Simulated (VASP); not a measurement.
# SnS (F-43m) in VASP: further runs

Runs on SnS. Level: PBE0. Tasks: single point.

Everything below comes from runs of VASP 6.6.1. Logs are shortened: lines on timing, memory, paths and dates and some standing lists are left out, and cuts for length are marked.

## (1) The structure

The structure is cubic, space group F-43m (No. 216). The conventional cell has a = 6.530 Å, b = 6.530 Å, c = 6.530 Å, α = 90.00°, β = 90.00°, γ = 90.00°. Around Sn (site symmetry -43m) lie 4 S at 2.83 Å. S (site symmetry -43m) is surrounded by 4 Sn at 2.83 Å.

Measurements of this composition are mostly on another form, of space group No. 62.

## (2) Single point, PBE0

The input, POSCAR:

```
SnS
1.0
    0.0000000000      3.2651420000      3.2651420000
    3.2651420000      0.0000000000      3.2651420000
    3.2651420000      3.2651420000      0.0000000000
Sn S
1 1
Direct
    0.0000000000      0.0000000000      0.0000000000
    0.2500000000      0.2500000000      0.2500000000
```

The input, INCAR.step1:

```
SYSTEM = SnS
PREC = Accurate ; ENCUT = 650
EDIFF = 1E-5 ; ISMEAR = 0
SIGMA = 0.01 ; LREAL = .False.
LASPH = .True. ; NELM = 100
ALGO = Normal ; ISIF = 2
LWAVE = .True. ; LCHARG = .False.
NKRED = 1 ; NBANDS = 18
GGA = PE
```

The input, INCAR.step2:

```
SYSTEM = SnS
PREC = Accurate ; ENCUT = 650
EDIFF = 1E-6 ; ISMEAR = 0
SIGMA = 0.01 ; LREAL = .False.
LASPH = .True. ; NELM = 100
ALGO = Normal ; ISIF = 2
LWAVE = .False. ; LCHARG = .False.
GGA = PE ; LHFCALC = .True.
AEXX = 0.25 ; PRECFOCK = Fast
NKRED = 1 ; NBANDS = 18
ISTART = 1
```

The input, KPOINTS:

```
regular mesh
0
Gamma
  5 5 5
  0 0 0
```

Potentials or basis: VASP PAW PBE potentials, release 64 (Sn_d, S).

Command:

```bash
cat potpaw_PBE.64/Sn_d/POTCAR potpaw_PBE.64/S/POTCAR > POTCAR
cp INCAR.step1 INCAR
mpirun -np 1 vasp_std > vasp.out
cp INCAR.step2 INCAR
mpirun -np 1 vasp_std > vasp.out
```

OUTCAR:

```text
SYSTEM = SnS
   PREC = Accurate
   ENCUT = 650
   EDIFF = 1E-6
   ISMEAR = 0
   LREAL = .False.
   LASPH = .True.
   NELM = 100
   ISIF = 2
   GGA = PE
   LHFCALC = .True.
   AEXX = 0.25
   PRECFOCK = Fast
   NKRED = 1
   ISTART = 1

 Found     10 irreducible k-points:

 Following reciprocal coordinates:
            Coordinates               Weight
  0.000000  0.000000  0.000000      1.000000
  0.200000  0.000000  0.000000      8.000000
  0.400000  0.000000  0.000000      8.000000
  0.200000  0.200000  0.000000      6.000000
  0.400000  0.200000  0.000000     24.000000
 -0.400000  0.200000  0.000000     24.000000
   k-points           NKPTS =     10   k-points in BZ     NKDIM =    125   number of bands    NBANDS=     18
   number of dos      NEDOS =    301   number of ions     NIONS =      2
   total plane-waves  NPLWV =  64000
   dimension x,y,z NGX =    40 NGY =   40 NGZ =   40
   dimension x,y,z NGXF=    80 NGYF=   80 NGZF=   80
   ions per type =               1   1
   NGX,Y,Z   is equivalent  to a cutoff of  14.40, 14.40, 14.40 a.u.
   NGXF,Y,Z  is equivalent  to a cutoff of  28.80, 28.80, 28.80 a.u.
 SYSTEM =  SnS
   PREC   = accura    normal or accurate (medium, high low for compatibility)
   ISTART =      1    job   : 0-new  1-cont  2-samecut
   ICHARG =      0    charge: 1-file 2-atom 10-const
   ISPIN  =      1    spin polarized calculation?
   LNONCOLLINEAR =      F non collinear calculations
   LSORBIT =      F    spin-orbit coupling
   LASPH  =      T    aspherical Exc in radial PAW
   ENCUT  =  650.0 eV  47.77 Ry    6.91 a.u.   9.60  9.60  9.60*2*pi/ulx,y,z
   NELM   =    100;   NELMIN=  2; NELMDL=  0     # of ELM steps
   EDIFF  = 0.1E-05   stopping-criterion for ELM
   LREAL  =      F    real-space projection
   EDIFFG = 0.1E-04   stopping-criterion for IOM
   NSW    =      0    number of steps for IOM
   IBRION =     -1    ionic relax: 0-MD 1-quasi-New 2-CG
   NFREE  =      0    steps in history (QN), initial steepest desc. (CG)
   ISIF   =      2    stress and relaxation
   ISYM   =      3    0-nonsym 1-usesym 2-fastsym
   POTIM  = 0.5000    time-step for ionic-motion
   TEBEG  =    0.0;   TEEND  =   0.0 temperature during run
   PSTRESS=    0.0 pullay stress
   NELECT =      20.0000    total number of electrons
   NUPDOWN=      -1.0000    fix difference up-down
   EMIN   =  10.00;   EMAX   =-10.00  energy-range for DOS
   EFERMI =   0.00;   METHOD = LEGACY
   ISMEAR =     0;   SIGMA  =   0.01  broadening in eV -4-tet -1-fermi 0-gaus
   EFERMI_NEDOS =   21; number of points for ismear=-14 and -15
   IALGO  =     38    algorithm
   IMIX   =      1    mixing-type and parameters
     AMIX     =   0.40;   BMIX     =  1.00
     AMIX_MAG =   1.60;   BMIX_MAG =  1.00
  volume/ion in A,a.u.               =      34.81       234.91
  Fermi-wavevector in a.u.,A,eV,Ry     =   1.080205  2.041291 15.875854  1.166842
  Thomas-Fermi vector in A             =   2.216190
   LORBIT       =      0    0 simple, 1 ext, 2 COOP (PROOUT), +10 PAW based schemes
   GGA     = PE    functional components
   LHFCALC =     T    Hartree Fock is set to
   PRECFOCK=fast      Normal, Fast or Accurate (Low or Medium for compatibility)
   ENCUT4O =  -1.0   cutoff for four orbital integrals eV
   NKREDX  =     1    reduce k-point grid by
   NKREDY  =     1    reduce k-point grid by
   NKREDZ  =     1    reduce k-point grid by
   AEXX    =    0.2500 exact exchange contribution
   HFSCREEN=    0.0000 screening length (either q_TF or 0.3 A-1)
   HFSCREENC=   0.0000 screening length for correlation (either q_TF or 0.3 A-1)
   ENCUTFOCK=  -1.0 apply spherical cutoff to Coloumb kernel
   IVDW    =     0    specifies the selected vdW correction
   LEPSILON=     F    determine dielectric tensor
   LRPA    =     F    only Hartree local field effects (RPA)
 non-spin polarized calculation
 Gauss-broadening in eV      SIGMA  =   0.01
  energy-cutoff  :      650.00
  volume of cell :       69.62
 maximum number of plane-waves:      2685
 NGX is ok and might be reduce to    40
  NGX = 24; NGY = 24; NGZ = 24

 number of electron      20.0000002 magnetization

 Free energy of the ion-electron system (eV)
  ---------------------------------------------------
  ext. energy  EPLUGINS =         0.00000000
  ---------------------------------------------------
  free energy    TOTEN  =       -10.87944813 eV

  energy without entropy =      -10.87944813  energy(sigma->0) =      -10.87944813

 E-fermi :   2.6809     XC(G=0):  -6.2834

 val. band max:        2.5528675834   @ k =  -0.4000   0.4000   0.2000
 cond. band min:       4.1376011317   @ k =   0.4000   0.4000   0.0000
 fundamental gap:      1.5847335483
 Fermi energy:         2.6808842275

 k-point     1 :       0.0000    0.0000    0.0000
  band No.  band energies     occupation
      1     -21.1565      2.00000
      2     -21.1565      2.00000
      3     -21.1565      2.00000
      4     -21.1393      2.00000
      5     -21.1393      2.00000
      6     -11.7569      2.00000
[... 10 lines left out ...]
     17      13.3535      0.00000
     18      13.3535      0.00000

 k-point     2 :       0.2000    0.0000    0.0000
  band No.  band energies     occupation
      1     -21.1576      2.00000
      2     -21.1549      2.00000
      3     -21.1549      2.00000
      4     -21.1392      2.00000
      5     -21.1392      2.00000
      6     -11.5744      2.00000
[... 10 lines left out ...]
     17      12.7315      0.00000
     18      15.4109      0.00000

 k-point     3 :       0.4000    0.0000    0.0000
  band No.  band energies     occupation
      1     -21.1594      2.00000
      2     -21.1528      2.00000
      3     -21.1528      2.00000
      4     -21.1385      2.00000
      5     -21.1385      2.00000
      6     -11.2313      2.00000
[... 10 lines left out ...]
     17      12.8503      0.00000
     18      14.9990      0.00000

 k-point     4 :       0.2000    0.2000    0.0000
  band No.  band energies     occupation
      1     -21.1601      2.00000
      2     -21.1531      2.00000
      3     -21.1531      2.00000
      4     -21.1404      2.00000
      5     -21.1383      2.00000
      6     -11.5125      2.00000
[... 10 lines left out ...]
     17      14.4092      0.00000
     18      14.4092      0.00000

 k-point     5 :       0.4000    0.2000    0.0000
  band No.  band energies     occupation
      1     -21.1616      2.00000
      2     -21.1512      2.00000
      3     -21.1507      2.00000
      4     -21.1405      2.00000
      5     -21.1377      2.00000
      6     -11.2128      2.00000
[... 10 lines left out ...]
     17      13.8986      0.00000
     18      14.9070      0.00000

 k-point     6 :      -0.4000    0.2000    0.0000
  band No.  band energies     occupation
      1     -21.1607      2.00000
      2     -21.1514      2.00000
      3     -21.1507      2.00000
      4     -21.1393      2.00000
      5     -21.1385      2.00000
      6     -11.0808      2.00000
[... 10 lines left out ...]
     17      13.5040      0.00000
     18      15.4506      0.00000

 [... further k-points ...]

------------------------ aborting loop because EDIFF is reached ----------------------------------------

  FORCE on cell =-STRESS in cart. coord.  units (eV):
  Direction    XX          YY          ZZ          XY          YZ          ZX
  --------------------------------------------------------------------------------------
  -------------------------------------------------------------------------------------
  Total       -0.2986233     -0.2986233     -0.2986233      0.0000000     -0.0000000     -0.0000000
  in kB       -6.8722353     -6.8722353     -6.8722353      0.0000000     -0.0000000     -0.0000000
  external PRESSURE =      -6.8722353 kB  Pullay stress =       0.0000000 kB

 VOLUME and BASIS-vectors are now :
 -----------------------------------------------------------------------------
  energy-cutoff  :      650.00
  volume of cell :       69.62
      direct lattice vectors                 reciprocal lattice vectors
     0.000000000  3.265142000  3.265142000    -0.153132697  0.153132697  0.153132697
     3.265142000  0.000000000  3.265142000     0.153132697 -0.153132697  0.153132697
     3.265142000  3.265142000  0.000000000     0.153132697  0.153132697 -0.153132697

 POSITION                                       TOTAL-FORCE (eV/Angst)
 -----------------------------------------------------------------------------------
      0.00000      0.00000      0.00000         0.000000      0.000000      0.000000
      1.63257      1.63257      1.63257        -0.000000     -0.000000     -0.000000
 -----------------------------------------------------------------------------------
    total drift:                               -0.000007     -0.000007     -0.000004

  FREE ENERGIE OF THE ION-ELECTRON SYSTEM (eV)
  ---------------------------------------------------
  free  energy   TOTEN  =       -10.8794481277 eV

  energy  without entropy=      -10.8794481277  energy(sigma->0) =      -10.87944813
```

Run time: 17 min. Hardware: 1 thread of Intel Xeon Platinum 8259CL at 2.50GHz (Skylake/Cascade Lake), shared host; peak memory 0.26 GiB.

These settings aren't checked as converged: the numbers below hold their error.

What came out:

```yaml
Free_energy: -10.8794 eV
Pressure: -0.7 GPa
Band_gap_on_the_k_mesh: 1.58 eV, indirect (least direct gap 2.00 eV)
```

Caveat: the PAW data sets were made with another functional, which shifts forces and pressure a little; spin-orbit coupling is left out, which moves the levels of the heavy elements; an odd mesh through Γ misses points on the zone boundary, where band edges often lie.

## (3) Single point, PBE0

POSCAR is that of step 2.

Changes to INCAR.step1 since step 2:

```diff
@@ -1,3 +1,3 @@
 SYSTEM = SnS
-PREC = Accurate ; ENCUT = 650
+PREC = Accurate ; ENCUT = 280
 EDIFF = 1E-5 ; ISMEAR = 0
```

Changes to INCAR.step2 since step 2:

```diff
@@ -1,3 +1,3 @@
 SYSTEM = SnS
-PREC = Accurate ; ENCUT = 650
+PREC = Accurate ; ENCUT = 280
 EDIFF = 1E-6 ; ISMEAR = 0
```

The input, KPOINTS:

```
regular mesh
0
Gamma
  3 3 3
  0 0 0
```

Potentials or basis: VASP PAW PBE potentials, release 64 (Sn_d, S).

Command:

```bash
cat potpaw_PBE.64/Sn_d/POTCAR potpaw_PBE.64/S/POTCAR > POTCAR
cp INCAR.step1 INCAR
mpirun -np 1 vasp_std > vasp.out
cp INCAR.step2 INCAR
mpirun -np 1 vasp_std > vasp.out
```

It took 28 s on 1 thread of Intel Xeon Platinum 8259CL at 2.50GHz (Skylake/Cascade Lake), shared host; peak memory 0.15 GiB.

The run converged, but some of its settings lie outside the range that counts as converged, so its numbers aren't taken as properties of the crystal.

What came out:

| Quantity | Value |
| --- | --- |
| Free energy | -11.0171 eV |
| Band gap on the k mesh | 2.10 eV, indirect (least direct gap 2.38 eV) |

Caveat: the k mesh is coarse (spacing up to 0.56 Å⁻¹), so the values aren't converged, least of all with exact exchange; the cutoff is under 1.25 times the usual one of these potentials, so pressure, stress and relaxed cells hold a basis-set (Pulay) error; the PAW data sets were made with another functional, which shifts forces and pressure a little; spin-orbit coupling is left out, which moves the levels of the heavy elements; an odd mesh through Γ misses points on the zone boundary, where band edges often lie.

## (4) Single point, PBE0

POSCAR is that of step 3.

Changes to INCAR.step1 since step 3:

```diff
@@ -1,3 +1,3 @@
 SYSTEM = SnS
-PREC = Accurate ; ENCUT = 280
+PREC = Accurate ; ENCUT = 400
 EDIFF = 1E-5 ; ISMEAR = 0
```

Changes to INCAR.step2 since step 3:

```diff
@@ -1,3 +1,3 @@
 SYSTEM = SnS
-PREC = Accurate ; ENCUT = 280
+PREC = Accurate ; ENCUT = 400
 EDIFF = 1E-6 ; ISMEAR = 0
```

The input, KPOINTS:

```
regular mesh
0
Gamma
  2 2 2
  0 0 0
```

Command:

```bash
cat potpaw_PBE.64/Sn_d/POTCAR potpaw_PBE.64/S/POTCAR > POTCAR
cp INCAR.step1 INCAR
mpirun -np 1 vasp_std > vasp.out
cp INCAR.step2 INCAR
mpirun -np 1 vasp_std > vasp.out
```

It took 19 s on 1 thread of Intel Xeon Platinum 8259CL at 2.50GHz (Skylake/Cascade Lake), shared host; peak memory 0.16 GiB.

These settings aren't checked as converged: the numbers below hold their error.

Results:

- Free energy: -11.5037 eV
- Pressure: -3.2 GPa
- Band gap on the k mesh: 2.17 eV, direct

Caveat: the k mesh is coarse (spacing up to 0.83 Å⁻¹), so the values aren't converged, least of all with exact exchange; the PAW data sets were made with another functional, which shifts forces and pressure a little; spin-orbit coupling is left out, which moves the levels of the heavy elements.

## (5) Single point, PBE0

POSCAR is that of step 4.

Changes to INCAR.step1 since step 4:

```diff
@@ -1,3 +1,3 @@
 SYSTEM = SnS
-PREC = Accurate ; ENCUT = 400
+PREC = Accurate ; ENCUT = 520
 EDIFF = 1E-5 ; ISMEAR = 0
```

Changes to INCAR.step2 since step 4:

```diff
@@ -1,3 +1,3 @@
 SYSTEM = SnS
-PREC = Accurate ; ENCUT = 400
+PREC = Accurate ; ENCUT = 520
 EDIFF = 1E-6 ; ISMEAR = 0
```

KPOINTS is that of step 4.

Command:

```bash
cat potpaw_PBE.64/Sn_d/POTCAR potpaw_PBE.64/S/POTCAR > POTCAR
cp INCAR.step1 INCAR
mpirun -np 1 vasp_std > vasp.out
cp INCAR.step2 INCAR
mpirun -np 1 vasp_std > vasp.out
```

Run time: 25 s. Hardware: 1 thread of Intel Xeon Platinum 8259CL at 2.50GHz (Skylake/Cascade Lake), shared host; peak memory 0.19 GiB.

These settings aren't checked as converged: the numbers below hold their error.

Results:

| Item | Value |
| --- | --- |
| Free energy | -11.5039 eV |
| Pressure | -3.2 GPa |
| Band gap on the k mesh | 2.17 eV, direct |

Caveat: the k mesh is coarse (spacing up to 0.83 Å⁻¹), so the values aren't converged, least of all with exact exchange; the PAW data sets were made with another functional, which shifts forces and pressure a little; spin-orbit coupling is left out, which moves the levels of the heavy elements.

## (6) Single point, PBE0

POSCAR is that of step 5.

The input, INCAR.step1:

```
SYSTEM = SnS
PREC = Accurate ; ENCUT = 400
EDIFF = 1E-5 ; ISMEAR = 0
SIGMA = 0.01 ; LREAL = .False.
LASPH = .True. ; NELM = 100
ALGO = Normal ; ISIF = 2
LWAVE = .True. ; LCHARG = .False.
NKRED = 3 ; NBANDS = 18
GGA = PE
```

The input, INCAR.step2:

```
SYSTEM = SnS
PREC = Accurate ; ENCUT = 400
EDIFF = 1E-6 ; ISMEAR = 0
SIGMA = 0.01 ; LREAL = .False.
LASPH = .True. ; NELM = 100
ALGO = Normal ; ISIF = 2
LWAVE = .False. ; LCHARG = .False.
GGA = PE ; LHFCALC = .True.
AEXX = 0.25 ; PRECFOCK = Fast
NKRED = 3 ; NBANDS = 18
ISTART = 1
```

The input, KPOINTS:

```
regular mesh
0
Gamma
  3 3 3
  0 0 0
```

Potentials or basis: VASP PAW PBE potentials, release 64 (Sn_d, S).

Command:

```bash
cat potpaw_PBE.64/Sn_d/POTCAR potpaw_PBE.64/S/POTCAR > POTCAR
cp INCAR.step1 INCAR
mpirun -np 1 vasp_std > vasp.out
cp INCAR.step2 INCAR
mpirun -np 1 vasp_std > vasp.out
```

Run time: 19 s. Hardware: 1 thread of Intel Xeon Platinum 8259CL at 2.50GHz (Skylake/Cascade Lake), shared host; peak memory 0.16 GiB.

These settings aren't checked as converged: the numbers below hold their error.

Results:

| Quantity | Value |
| --- | --- |
| Free energy | -13.0725 eV |
| Pressure | -5.4 GPa |
| Band gap on the k mesh | 3.39 eV, indirect (least direct gap 3.61 eV) |

Caveat: the k mesh is coarse (spacing up to 0.56 Å⁻¹), so the values aren't converged, least of all with exact exchange; the PAW data sets were made with another functional, which shifts forces and pressure a little; spin-orbit coupling is left out, which moves the levels of the heavy elements; an odd mesh through Γ misses points on the zone boundary, where band edges often lie.
